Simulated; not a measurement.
CaZrF₆ (Fm-3m) from a database of computed structures, relaxed with r2SCAN in a PAW code: it is cubic, Fm-3m (No. 225); a = 8.532 Å in the conventional setting, 19.41 Å³ an atom. Around Ca lie 6 F at 2.25 Å; around Zr lie 6 F at 2.01 Å; around F lie 1 Zr at 2.01 Å and 1 Ca at 2.25 Å. The primitive cell holds 8 atoms in 155.29 Å³. Calculated for a static, non-magnetic cell.

Computed values: HSE06 (4×4×4) gives a least gap of 9.26 eV, direct. r2SCAN's ε∞ is 1.90.

Task: What is the density?

Result: The cell holds 1 Ca, 1 Zr, 6 F: M = 1×40.078 + 1×91.224 + 6×18.998 = 245.29 u in V = 155.29 Å³. ρ = 1.66054 × M/V = 1.66054 × 245.29/155.29 = 2.623 g/cm³, for the static r2SCAN lattice.

Task: At what wavelength does absorption set in by HSE06, excitons left aside?

Result: λ = 1239.84 eV nm/E: 134 nm for the least gap. That lies in the ultraviolet, so by this gap the crystal is transparent to visible light.

Task: What refractive index and reflectivity at normal incidence follow, below the gap and above the phonons?

Result: n = √1.90 = 1.378; R = ((n − 1)/(n + 1))² = (0.378/2.378)² = 2.5 % a face.

The meshes of the hybrids are coarse, so their gaps aren't converged to the digits shown.

Time and hardware: 6 timed runs behind this (inputs of 8 atoms) took 1.1 to 41 s of wall time each (median 6.1 s), on 4 threads of Intel Xeon 6975P-C (Granite Rapids). Of these: r2SCAN relaxation, 7.9 s; HSE06 single point, 41 s. The times give a sense of scale, and aren't a controlled comparison. The hosts were shared, and the program was a development build.
